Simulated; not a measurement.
# C3N4: gradients and densities at the nuclei

Aim: the electric field gradients, contact densities and, where there is spin, contact fields at the nuclei of C3N4, and how far they depend on positions and on the level of theory. The cell is a computed entry of the Materials Project. Planned: a single point, then r2SCAN, then a check of xc_grid with ecutwfc.

Program: an electronic-structure code. Level of theory: DFT, PBE, plane-wave PAW, default files, scalar-relativistic, as far as a step names no other. These are calculated values, not measurements.

## Step 1: The starting structure

Symmetry: P-6m2, No. 187, hexagonal system. The conventional cell has a = 7.135 Å, b = 7.135 Å, c = 7.040 Å, α = 90.00°, β = 90.00°, γ = 120.00°. C (site symmetry mm2) has 3 N at 1.34 to 1.47 Å as nearest neighbours. Around C (site symmetry mm2) lie 3 N at 1.33 to 1.39 Å. Around C (site symmetry mm2) lie 3 N at 1.33 to 1.48 Å. Around N (site symmetry -6m2) lie 3 C at 1.47 Å. N (site symmetry m) is surrounded by 2 C at 1.33 to 1.34 Å. Around N (site symmetry -6m2) lie 3 C at 1.39 Å. Around N (site symmetry m) lie 2 C at 1.33 Å. Only part of the 10 independent sites is listed.

Structure file:

```cif
data_structure
_symmetry_space_group_name_H-M 'P-6m2'
_symmetry_Int_Tables_number 187
_cell_length_a 7.1345
_cell_length_b 7.1345
_cell_length_c 7.0399
_cell_angle_alpha 90.000
_cell_angle_beta 90.000
_cell_angle_gamma 120.000
_cell_volume 310.33
loop_
_atom_site_label
_atom_site_type_symbol
_atom_site_symmetry_multiplicity
_atom_site_Wyckoff_symbol
_atom_site_fract_x
_atom_site_fract_y
_atom_site_fract_z
_atom_site_occupancy
C1 C 3 j 0.09519 0.54760 0.00000 1
C2 C 3 j 0.77937 0.55875 0.00000 1
C3 C 3 k 0.11247 0.22495 0.50000 1
C4 C 3 k 0.78640 0.21360 0.50000 1
N1 N 1 c 0.33333 0.66667 0.00000 1
N2 N 6 l 0.66843 0.00527 0.00000 1
N3 N 1 e 0.66667 0.33333 0.00000 1
N4 N 6 m 0.00195 0.32974 0.50000 1
N5 N 1 b 0.00000 0.00000 0.50000 1
N6 N 1 f 0.66667 0.33333 0.50000 1
```

## Step 2: Gradients at the starting positions

File input.yaml:

```yaml
crystal:
  lattice:
    - [7.1345423322, 0.0, 0.0]
    - [-3.5672711661, 6.1786949041, 0.0]
    - [0.0, 0.0, 7.03989]
  atoms:
    - { symbol: C, position: [0.095192, 0.547596, 0.0] }
    - { symbol: C, position: [0.452404, 0.904808, 0.0] }
    - { symbol: C, position: [0.452404, 0.547596, 0.0] }
    - { symbol: C, position: [0.779375, 0.55875, 0.0] }
    - { symbol: C, position: [0.779375, 0.220625, 0.0] }
    - { symbol: C, position: [0.44125, 0.220625, 0.0] }
    - { symbol: C, position: [0.1124745, 0.224949, 0.5] }
    - { symbol: C, position: [0.1124745, 0.8875255, 0.5] }
    - { symbol: C, position: [0.775051, 0.8875255, 0.5] }
    - { symbol: C, position: [0.786399, 0.213601, 0.5] }
    - { symbol: C, position: [0.427202, 0.213601, 0.5] }
    - { symbol: C, position: [0.786399, 0.572798, 0.5] }
    - { symbol: "N", position: [0.3333333333, 0.6666666667, 0.0] }
    - { symbol: "N", position: [0.668429, 0.005273, 0.0] }
    - { symbol: "N", position: [0.336844, 0.331571, 0.0] }
    - { symbol: "N", position: [0.994727, 0.663156, 0.0] }
    - { symbol: "N", position: [0.6666666667, 0.3333333333, 0.0] }
    - { symbol: "N", position: [0.001953, 0.329745, 0.5] }
    - { symbol: "N", position: [0.327792, 0.998047, 0.5] }
    - { symbol: "N", position: [0.670255, 0.672208, 0.5] }
    - { symbol: "N", position: [0.0, 0.0, 0.5] }
    - { symbol: "N", position: [0.6666666667, 0.3333333333, 0.5] }
    - { symbol: "N", position: [0.994727, 0.331571, 0.0] }
    - { symbol: "N", position: [0.336844, 0.005273, 0.0] }
    - { symbol: "N", position: [0.668429, 0.663156, 0.0] }
    - { symbol: "N", position: [0.670255, 0.998047, 0.5] }
    - { symbol: "N", position: [0.327792, 0.329745, 0.5] }
    - { symbol: "N", position: [0.001953, 0.672208, 0.5] }
kpoints:
  mp_grid: { grid: [5, 5, 4] }
scf:
  occupations: { method: fermi_dirac, width: 0.02 }
hamiltonian:
  xc: pbe
  pseudopotentials: { kind: paw }
output:
  forces: true
  stress: true
  populations: true
  efg:
    quadrupole_moments_barn: { "N": 0.02044 }
    contact_densities: true
  write_density: true
  write_potential: true
  elf: true
  volumetric_format: npy
```

Started as:

```
dft run input.yaml --threads 1 --pin off --max-ram 2560MiB --backend cpu --events-out ev --progress --plain --runs-dir out
```

What it wrote:

```text
Warning: RAYON_NUM_THREADS=1 ignored (pool sized by the plan → 1); use --threads N
Engine: dft, aarch64-unknown-linux-gnu
Pseudopotentials: kind: paw
Pseudopotential: C, paw, valence charge 4, recommended cutoff 420 eV (normal), C.paw
Pseudopotential: N, paw, valence charge 5, recommended cutoff 420 eV (normal), N.paw
Functional definition: PBE
  parameter kappa = 0.804
  parameter beta = 0.06672455060314922
  exchange = pbe_x(kappa = kappa, mu = beta*pi^2/3)
  correlation = pbe_c(beta = beta)
Crystal: 28 atoms, lattice volume = 310.334 Å³
Basis set: ecut = 420 eV, 6089 PW (Γ), exchange–correlation on 96×96×96 points (8 copies of the dense FFT grid, shifted against one another)
Bands: 92, of which v1, the nominal top of the filled ones, is band 64 counted from 1 (63 counted from 0)
Symmetry: 12 space group operations
Space group: P-6m2 (ITA 187), of the structure as read, at distance tolerance 6.8e-5 Å
k-points: 15 of 100 (time reversal used)
Non-local potential: C, projectors of the file, l = 0: 2, l = 1: 2, l = 2: 1
Non-local potential: N, projectors of the file, l = 0: 2, l = 1: 2, l = 2: 1
PAW form: soft (Blöchl's): semilocal exchange-correlation on the pseudo side does not see the compensation charge
PAW one-centre angular grid: C, 110 points (default); XC on 64 Gauss nodes
PAW one-centre angular grid: N, 110 points (default); XC on 64 Gauss nodes
Initial density: superposition of atomic densities (neutral atoms: chi_scale 0, normalization atom), corrected by the library's trained network
Initial wavefunctions: pseudopotential atomic-orbital guess
Functional: x = pbe(κ = 0.804, μ = 0.2195149727645171), c = pbe(β = 0.06672455060314922)
SCF iter   1: F=—  HF=-9146.914710 eV  |F-HF|=—  |Δ(HF+E_count)|=         —  Δρ=1.80e-2  dr2=1.27e0  ethr=1.77e-3  ⟨swp⟩=6.7  Hψ=6313  notcnv=0  defer=61
preconditioner: auto → Resta (q_TF=auto, 2.354 Å⁻¹)  ε∞=3.2  [insulator: Δε(μ)=1.649 eV  Ē_g=15.970 eV  σ=0.020 eV  W_gap=1.00  n_scr=70 (ndim 8)  ℏωp=23.8 eV  f_vac=0.187  D(μ)=0.00/eV (n_scr^D=0)  ε∞_Penn≈3.2]
SCF iter   2: F=—  HF=-9146.609319 eV  |F-HF|=—  |Δ(HF+E_count)|=   3.05e-1  Δρ=8.30e-3  dr2=1.14e-1  ethr=9.91e-4  ⟨swp⟩=2.0  Hψ=2267  notcnv=0  defer=330
SCF iter   3: F=—  HF=-9146.584677 eV  |F-HF|=—  |Δ(HF+E_count)|=   2.46e-2  Δρ=3.62e-3  dr2=3.52e-2  ethr=8.94e-5  ⟨swp⟩=2.0  Hψ=1833  notcnv=0  defer=330
SCF iter   4: F=—  HF=-9146.574330 eV  |F-HF|=—  |Δ(HF+E_count)|=   1.03e-2  Δρ=5.50e-4  dr2=1.35e-3  ethr=2.75e-5  ⟨swp⟩=2.3  Hψ=1949  notcnv=0  defer=330
SCF iter   5: F=—  HF=-9146.574546 eV  |F-HF|=—  |Δ(HF+E_count)|=   2.15e-4  Δρ=2.99e-4  dr2=3.71e-4  ethr=1.05e-6  ⟨swp⟩=2.0  Hψ=1966  notcnv=0  defer=330
SCF iter   6: F=—  HF=-9146.574572 eV  |F-HF|=—  |Δ(HF+E_count)|=   2.61e-5  Δρ=1.10e-4  dr2=4.41e-5  ethr=2.90e-7  ⟨swp⟩=2.0  Hψ=1989  notcnv=0  defer=330
SCF iter   7: F=—  HF=-9146.574731 eV  |F-HF|=—  |Δ(HF+E_count)|=   1.60e-4  Δρ=3.89e-5  dr2=5.44e-6  ethr=3.45e-8  ⟨swp⟩=2.0  Hψ=2000  notcnv=0  defer=330
SCF iter   8: F=—  HF=-9146.574732 eV  |F-HF|=—  |Δ(HF+E_count)|=   8.01e-7  Δρ=1.05e-5  dr2=3.61e-7  ethr=4.25e-9  ⟨swp⟩=2.0  Hψ=1822  notcnv=0  defer=330
SCF iter   9: F=-9146.574733 eV  HF=-9146.574733 eV  |F-HF|=2.99e-8  |Δ(HF+E_count)|=   4.72e-7  Δρ=5.37e-6  dr2=8.69e-8  ethr=7.81e-11  ⟨swp⟩=18.9  Hψ=11898  notcnv=0
SCF 1 converged in 9 iterations: F = -9146.574733 eV  dr2 = 8.69e-8
SCF converged after 9 iterations
Free energy (F): -9146.574733 eV
Harris-Foulkes:  -9146.574733 eV  (|F-HF|=2.99e-8)
Internal energy: -9146.574733 eV  (E = F + TS)
E sigma→0 (E₀):  -9146.574733 eV
Fermi energy:    4.399383 eV
--- Per-component energies (eV) ---
  E_band       = -741.307774
  E_kinetic    = 3183.007060
  E_local      = -8293.603038  (includes V_loc(G=0)·N_el)
  E_nonlocal   = 1060.633803
  E_hartree    = 2805.004470
  E_xc         = -1518.298291
  E_vxc        = -1909.329232  (∫ρ·V_xc dr)
  E_paw        = -3232.478061  (= ΣΔE_a)
  E_vpaw       = -392.027923  (= ΣTr[D̂ρ^β])
  E_aug_tail   = 0.001690  (compensation charges beyond the density's cutoff)
  E_ewald      = -3150.842365
  E_smearing   = -0.000000  (= −TS)
  E_closure    = 0.000000  (closes the sum)
  Σ components = -9146.574733   (vs F -9146.574733, Δ=0.00e0)
--- Forces (eV/Å), atoms counted from 1 ---
  atom   1  C     -0.10991063    -0.06345693     0.00000000
  atom   2  C      0.00000000     0.12691387     0.00000000
  atom   3  C      0.10991063    -0.06345693    -0.00000000
  atom   4  C      0.00000000    -0.08913064     0.00000000
  atom   5  C     -0.07718940     0.04456532     0.00000000
  atom   6  C      0.07718940     0.04456532    -0.00000000
  atom   7  C      0.00000000    -0.09407183     0.00000000
  atom   8  C     -0.08146859     0.04703591     0.00000000
  atom   9  C      0.08146859     0.04703591    -0.00000000
  atom  10  C      0.11781229    -0.06801896    -0.00000000
  atom  11  C     -0.11781229    -0.06801896     0.00000000
  atom  12  C      0.00000000     0.13603792     0.00000000
  atom  13  N     -0.00000000     0.00000000    -0.00000000
  atom  14  N     -0.06518418     0.00805162     0.00000000
  atom  15  N      0.03956500     0.05242534    -0.00000000
  atom  16  N      0.02561918    -0.06047696    -0.00000000
  atom  17  N     -0.00000000     0.00000000    -0.00000000
  atom  18  N     -0.05282735    -0.06355164     0.00000000
  atom  19  N     -0.02862366     0.07752565     0.00000000
  atom  20  N      0.08145101    -0.01397400    -0.00000000
  atom  21  N     -0.00000000     0.00000000    -0.00000000
  atom  22  N     -0.00000000     0.00000000    -0.00000000
  atom  23  N     -0.03956500     0.05242534     0.00000000
  atom  24  N      0.06518418     0.00805162    -0.00000000
  atom  25  N     -0.02561918    -0.06047696     0.00000000
  atom  26  N      0.02862366     0.07752565    -0.00000000
  atom  27  N      0.05282735    -0.06355164    -0.00000000
  atom  28  N     -0.08145101    -0.01397400     0.00000000
  max |Σ_I F_I| component: 3.19e-16 eV/Å
--- Stress (GPa, compression-positive) ---
       -0.800167      -0.000000      -0.000000
       -0.000000      -0.800167       0.000000
       -0.000000       0.000000       0.714241
  P = ⅓ Tr σ = -0.2954 GPa (-2.954 kbar)
--- PAW observables at the nuclei: V_zz in 10²¹ V/m², potentials from the cell's mean, atoms counted from 1 ---
  atom   1  C  V_zz =    -2.001913   η = 0.6212   by run symmetry: allowed
            electrostatic potential = -407.123730 V   contact ρ = 866.815215 e/Å³
  atom   2  C  V_zz =    -2.001913   η = 0.6212   by run symmetry: allowed
            electrostatic potential = -407.123730 V   contact ρ = 866.815214 e/Å³
  atom   3  C  V_zz =    -2.001913   η = 0.6212   by run symmetry: allowed
            electrostatic potential = -407.123730 V   contact ρ = 866.815215 e/Å³
  atom   4  C  V_zz =    -2.585178   η = 0.2878   by run symmetry: allowed
            electrostatic potential = -407.413957 V   contact ρ = 867.257893 e/Å³
  atom   5  C  V_zz =    -2.585178   η = 0.2878   by run symmetry: allowed
            electrostatic potential = -407.413957 V   contact ρ = 867.257893 e/Å³
  atom   6  C  V_zz =    -2.585178   η = 0.2878   by run symmetry: allowed
            electrostatic potential = -407.413957 V   contact ρ = 867.257893 e/Å³
  atom   7  C  V_zz =    -2.565324   η = 0.3420   by run symmetry: allowed
            electrostatic potential = -407.422164 V   contact ρ = 867.254017 e/Å³
  atom   8  C  V_zz =    -2.565324   η = 0.3420   by run symmetry: allowed
            electrostatic potential = -407.422164 V   contact ρ = 867.254017 e/Å³
  atom   9  C  V_zz =    -2.565324   η = 0.3420   by run symmetry: allowed
            electrostatic potential = -407.422164 V   contact ρ = 867.254017 e/Å³
  atom  10  C  V_zz =    -2.062310   η = 0.4744   by run symmetry: allowed
            electrostatic potential = -407.114528 V   contact ρ = 866.830564 e/Å³
  atom  11  C  V_zz =    -2.062310   η = 0.4744   by run symmetry: allowed
            electrostatic potential = -407.114528 V   contact ρ = 866.830564 e/Å³
  atom  12  C  V_zz =    -2.062310   η = 0.4744   by run symmetry: allowed
            electrostatic potential = -407.114528 V   contact ρ = 866.830564 e/Å³
  atom  13  N  V_zz =    -8.255174   η = 0.0000   by run symmetry: allowed   C_q = -4.0800 MHz
            electrostatic potential = -506.793494 V   contact ρ = 1411.081943 e/Å³
  atom  14  N  V_zz =    -9.372702   η = 0.2845   by run symmetry: allowed   C_q = -4.6323 MHz
            electrostatic potential = -509.732368 V   contact ρ = 1414.431569 e/Å³
  atom  15  N  V_zz =    -9.372702   η = 0.2845   by run symmetry: allowed   C_q = -4.6323 MHz
            electrostatic potential = -509.732368 V   contact ρ = 1414.431569 e/Å³
  atom  16  N  V_zz =    -9.372702   η = 0.2845   by run symmetry: allowed   C_q = -4.6323 MHz
            electrostatic potential = -509.732368 V   contact ρ = 1414.431569 e/Å³
  atom  17  N  V_zz =    -2.853682   η = 0.0000   by run symmetry: allowed   C_q = -1.4104 MHz
            electrostatic potential = -506.726864 V   contact ρ = 1411.855933 e/Å³
  atom  18  N  V_zz =    -9.383874   η = 0.2711   by run symmetry: allowed   C_q = -4.6379 MHz
            electrostatic potential = -509.720987 V   contact ρ = 1414.465610 e/Å³
  atom  19  N  V_zz =    -9.383874   η = 0.2711   by run symmetry: allowed   C_q = -4.6379 MHz
            electrostatic potential = -509.720987 V   contact ρ = 1414.465610 e/Å³
  atom  20  N  V_zz =    -9.383874   η = 0.2711   by run symmetry: allowed   C_q = -4.6379 MHz
            electrostatic potential = -509.720987 V   contact ρ = 1414.465610 e/Å³
  atom  21  N  V_zz =    -2.752234   η = 0.0000   by run symmetry: allowed   C_q = -1.3603 MHz
            electrostatic potential = -506.738363 V   contact ρ = 1411.836393 e/Å³
  atom  22  N  V_zz =    -8.281898   η = 0.0000   by run symmetry: allowed   C_q = -4.0932 MHz
            electrostatic potential = -506.707366 V   contact ρ = 1411.185340 e/Å³
  atom  23  N  V_zz =    -9.372702   η = 0.2845   by run symmetry: allowed   C_q = -4.6323 MHz
            electrostatic potential = -509.732368 V   contact ρ = 1414.431569 e/Å³
  atom  24  N  V_zz =    -9.372702   η = 0.2845   by run symmetry: allowed   C_q = -4.6323 MHz
            electrostatic potential = -509.732368 V   contact ρ = 1414.431569 e/Å³
  atom  25  N  V_zz =    -9.372702   η = 0.2845   by run symmetry: allowed   C_q = -4.6323 MHz
            electrostatic potential = -509.732368 V   contact ρ = 1414.431569 e/Å³
  atom  26  N  V_zz =    -9.383874   η = 0.2711   by run symmetry: allowed   C_q = -4.6379 MHz
            electrostatic potential = -509.720987 V   contact ρ = 1414.465610 e/Å³
  atom  27  N  V_zz =    -9.383874   η = 0.2711   by run symmetry: allowed   C_q = -4.6379 MHz
            electrostatic potential = -509.720987 V   contact ρ = 1414.465610 e/Å³
  atom  28  N  V_zz =    -9.383874   η = 0.2711   by run symmetry: allowed   C_q = -4.6379 MHz
            electrostatic potential = -509.720987 V   contact ρ = 1414.465610 e/Å³
--- Band table (eV; the first three rows and the last of 15) ---
  k-point 0: bands = ["-18.9877", "-18.9240", "-16.5268", "-16.5268", "-16.5266", "-16.4796", "-16.4665", "-16.4665", "-14.6224", "-14.6224", "-14.5835", "-14.5835", "-13.5890", "-13.5481", "-12.6893", "-12.6194", "-9.2377", "-9.2377", "-9.1972", "-9.1972", "-8.2427", "-8.2133", "-7.7740", "-7.7740", "-7.7492", "-7.7492", "-6.3483", "-6.3483", "-6.3438", "-6.3438", "-4.9774", "-4.2023", "-4.1454", "-4.1213", "-2.7769", "-2.7769", "-2.7704", "-2.7704", "-2.3382", "-2.2412", "-2.2412", "-1.9881", "-1.7623", "-1.7623", "-0.9734", "-0.9414", "-0.1259", "-0.1259", "0.1205", "0.1205", "0.3770", "0.3770", "0.4052", "0.4052", "1.2683", "1.6323", "2.6818", "3.1293", "3.1293", "3.1701", "3.1701", "3.2665", "3.7575", "3.8095", "5.9111", "5.9111", "6.2344", "6.2344", "6.6368", "6.9583", "8.2034", "8.8519", "8.8519", "9.1827", "9.1827", "9.8780", "10.1124", "10.6972", "10.6972", "10.9862", "10.9862", "11.0929", "11.1767", "11.5560", "11.6740", "11.8649", "11.8649", "12.2221", "12.2221", "12.3154", "12.4966", "12.8931"]
[... 3 lines left out ...]
--- Löwdin populations: 28 sites ---
  site symbol       q [e]
     0      C      3.6047
     1      C      3.6047
     2      C      3.6047
     3      C      3.6212
     4      C      3.6212
     5      C      3.6212
     6      C      3.5936
     7      C      3.5936
     8      C      3.5936
     9      C      3.6336
    10      C      3.6336
    11      C      3.6336
    12      N      5.0572
    13      N      5.2327
    14      N      5.2327
    15      N      5.2327
    16      N      5.0684
    17      N      5.2289
    18      N      5.2289
    19      N      5.2289
    20      N      5.0442
    21      N      5.0980
    22      N      5.2327
    23      N      5.2327
    24      N      5.2327
    25      N      5.2289
    26      N      5.2289
    27      N      5.2289
  spilling = 0.012526 (of n_electrons = 128.000000)
```

It took 63 s on 1 thread of Arm Neoverse V1, shared host; peak memory 0.67 GiB.

At the end: gap on the mesh 1.18 eV, largest force 0.136 eV/Å, pressure -0.3 GPa.

Like atoms gathered into sites:

```tsv
site	atoms	first shell	V_zz (10²¹ V/m²)	η	C_Q (MHz)
C1	1, 2, 3	3 N at 1.34–1.47 Å	-2.00	0.62	–
C4	4, 5, 6	3 N at 1.33–1.39 Å	-2.59	0.29	–
C7	7, 8, 9	3 N at 1.33–1.39 Å	-2.57	0.34	–
C10	10, 11, 12	3 N at 1.33–1.48 Å	-2.06	0.47	–
N13	13	3 C at 1.47 Å	-8.26	0.00	-4.08 (¹⁴N)
N14	14, 15, 16, 23, …	2 C at 1.33–1.34 Å, angle 119°	-9.37	0.28	-4.63 (¹⁴N)
N17	17	3 C at 1.39 Å	-2.85	0.00	-1.41 (¹⁴N)
N18	18, 19, 20, 26, …	2 C at 1.33 Å, angle 118°	-9.38	0.27	-4.64 (¹⁴N)
N21	21	3 C at 1.39 Å	-2.75	0.00	-1.36 (¹⁴N)
N22	22	3 C at 1.48 Å	-8.28	0.00	-4.09 (¹⁴N)
```

V_zz is the principal component of the electric field gradient with the largest magnitude, η = (V_xx − V_yy)/V_zz and C_Q = eQV_zz/h. Q values from Pyykkö, Mol. Phys. 116, 1328 (2018). A dash under C_Q marks elements without a common quadrupolar isotope.

Direction of the V_zz axis (Cartesian unit vector):

| site | atom | x | y | z |
| --- | --- | --- | --- | --- |
| C1 | 1 | -0.50 | 0.87 | 0.00 |
| C4 | 4 | 1.00 | 0.00 | 0.00 |
| C7 | 7 | 1.00 | 0.00 | 0.00 |
| C10 | 10 | 0.50 | 0.87 | 0.00 |
| N13 | 13 | 0.00 | 0.00 | 1.00 |
| N14 | 14 | 0.87 | -0.49 | 0.00 |
| N17 | 17 | 0.00 | 0.00 | 1.00 |
| N18 | 18 | 0.01 | 1.00 | 0.00 |
| N21 | 21 | 0.00 | 0.00 | 1.00 |
| N22 | 22 | 0.00 | 0.00 | 1.00 |

Density in a lattice plane of the grid's cell (edges 7.13 and 7.13 Å, at 0.000 of the third edge), which holds C and N.

Values in e/Å³, 12 rows by 12 columns:
```
0.01 0.04 0.25 1.51 1.83 2.11 2.11 1.83 1.51 0.25 0.04 0.01
0.12 0.25 0.20 0.24 0.68 1.76 0.68 0.24 0.20 0.25 0.12 0.04
1.71 1.51 0.24 0.26 1.82 1.82 0.26 0.24 1.51 1.71 0.29 0.29
3.65 1.83 0.68 1.82 3.49 1.82 0.68 1.83 3.65 2.14 0.83 2.14
2.31 2.11 1.76 1.82 1.82 1.76 2.11 2.32 2.29 2.23 2.23 2.29
1.16 2.11 0.68 0.26 0.68 2.11 1.16 0.43 0.89 1.92 0.88 0.43
2.31 1.83 0.24 0.24 1.83 2.32 0.43 0.31 1.99 1.99 0.31 0.43
3.66 1.51 0.20 1.51 3.65 2.29 0.89 1.99 3.59 1.99 0.89 2.29
1.71 0.25 0.25 1.71 2.14 2.23 1.92 1.99 1.99 1.92 2.23 2.14
0.12 0.04 0.12 0.29 0.83 2.23 0.88 0.31 0.89 2.23 0.83 0.29
0.01 0.01 0.04 0.29 2.14 2.29 0.43 0.43 2.29 2.14 0.29 0.04
0.01 0.01 0.12 1.71 3.65 2.31 1.16 2.31 3.66 1.71 0.12 0.01
```
Columns run along the first of these edges and rows up along the second, over one cell in 12 and 12 even steps from the bottom left corner. Atoms in the plane (fractional): C at (0.10, 0.55), C at (0.45, 0.90), C at (0.45, 0.55), C at (0.78, 0.56), C at (0.78, 0.22), C at (0.44, 0.22), N at (0.33, 0.67), N at (0.67, 0.01), N at (0.34, 0.33), N at (0.99, 0.66), N at (0.67, 0.33), N at (0.99, 0.33), N at (0.34, 0.01), N at (0.67, 0.66).

ELF in the same plane.

Values, 12 rows by 12 columns:
```
0.01 0.03 0.56 0.90 0.77 0.44 0.43 0.77 0.89 0.54 0.04 0.01
0.62 0.56 0.08 0.19 0.39 0.70 0.39 0.19 0.05 0.54 0.62 0.03
0.92 0.90 0.19 0.12 0.78 0.78 0.12 0.19 0.89 0.93 0.32 0.32
0.02 0.77 0.39 0.78 0.00 0.78 0.38 0.77 0.02 0.76 0.37 0.77
0.83 0.44 0.70 0.78 0.78 0.69 0.45 0.82 0.80 0.55 0.55 0.78
0.48 0.43 0.39 0.12 0.38 0.45 0.49 0.25 0.46 0.50 0.46 0.25
0.84 0.77 0.19 0.19 0.77 0.82 0.25 0.11 0.80 0.80 0.11 0.25
0.02 0.89 0.05 0.89 0.02 0.80 0.46 0.80 0.00 0.80 0.46 0.79
0.92 0.54 0.54 0.93 0.76 0.55 0.50 0.80 0.80 0.49 0.56 0.76
0.62 0.04 0.62 0.32 0.37 0.55 0.46 0.11 0.46 0.56 0.38 0.32
0.01 0.01 0.03 0.32 0.77 0.78 0.25 0.25 0.79 0.76 0.32 0.02
0.01 0.01 0.62 0.92 0.02 0.83 0.48 0.84 0.02 0.92 0.62 0.01
```
Columns run along the first of these edges and rows up along the second, over one cell in 12 and 12 even steps from the bottom left corner. Atoms in the plane (fractional): C at (0.10, 0.55), C at (0.45, 0.90), C at (0.45, 0.55), C at (0.78, 0.56), C at (0.78, 0.22), C at (0.44, 0.22), N at (0.33, 0.67), N at (0.67, 0.01), N at (0.34, 0.33), N at (0.99, 0.66), N at (0.67, 0.33), N at (0.99, 0.33), N at (0.34, 0.01), N at (0.67, 0.66).

Both are smooth fields of the valence electrons: close to the nuclei they are not physical.

The highest ELF values outside the cores: 0.95 beside N, off the lines to its neighbours, 0.7 Å from N; 0.91 on the N–C line, 0.7 Å from N; 0.90 on the C–N line, 0.6 Å from C.

(Part 1 of 3 ends here.)
